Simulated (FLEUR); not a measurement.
**CuPd (Skaergaardite): equation of state with SCAN**

CuPd (Skaergaardite):

```
Pd Cu
1.0
     2.98800    0.00000    0.00000
     0.00000    2.98800    0.00000
     0.00000    0.00000    2.98800
Pd Cu
1 1
Cartesian
  1.4940 1.4940 1.4940
  0.0000 0.0000 0.0000
```

| Property | Result |
| --- | --- |
| Program | FLEUR MaX-R8.1 (later development tree) |
| Task | equation of state |
| Functional | SCAN |
| Potentials or basis | all-electron |
| Basis | FLAPW |
| Kmax | 4.85 1/bohr |
| k mesh | 9 × 9 × 9 |
| Occupations | fermi-dirac, width 0.05 eV |
| Spin | no spin polarisation |

```yaml
Equilibrium_volume: 13.07 Å³/atom
Bulk_modulus: 180 GPa
```

Energy against volume, from the lowest point:
```
volume (Å³/atom)  energy (meV/atom)
          12.538              10.02
          12.805               0.00
          13.339               0.05
          13.872              21.60
          14.139              38.89
```

Caveat: the meta-GGA is that of a development version, with a GGA for the radial functions and cores and without core tails.
